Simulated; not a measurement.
# Ionic part of the dielectric constant of GaP at 7 GPa, mode by mode

All numbers below come from DFT LDA, scalar-relativistic, plane waves, PAW. Plane waves to 420 eV; Γ-centred k mesh 12×12×6; fixed occupations. No spin polarisation. Phonons by linear response, acoustic sum rule imposed.

Symmetry: P6_3mc, No. 186, hexagonal system. The conventional cell has a = 3.712 Å, b = 3.712 Å, c = 6.135 Å, α = 90.00°, β = 90.00°, γ = 120.00°. Ga (site symmetry 3m) has 4 P at 2.28 to 2.29 Å as nearest neighbours. Around P (site symmetry 3m) lie 4 Ga at 2.28 to 2.29 Å.

Other phases may be more stable at this pressure. The run warned that the force constants aren't converged on this k mesh, so the frequencies and all that is formed from them are rough.

The primitive cell has V = 73.21 Å³ and ε∞,yy = 9.972. Each polar mode adds Δε = (4.92064×10⁷/V)·S/ν² along y, with S its oscillator strength in e²/amu, ν in cm⁻¹ and V in Å³.

Task: From these modes, find each Δε and ε0,yy.
| ν (cm⁻¹) | S_yy (e²/amu) |
| --- | --- |
| 395.9 | 0.3081 |

Result:
```tsv
ν (cm⁻¹)	Δε
395.9	1.32
```

The sum is 1.321, so ε0,yy = 11.29; the run's tensor has 11.29.

Task: Where do the longitudinal modes lie for a wave vector along y?

Result: At 421 cm⁻¹. The Lyddane–Sachs–Teller product Π(ν_LO/ν_TO)² = 1.13 matches ε0/ε∞ = 1.13.

This wurtzite form isn't the usual stable structure of the compound at low pressure.

Cost: 1 run of about 5.4 core-minutes, on Intel Xeon Platinum 8488C (Sapphire Rapids) (shared hosts).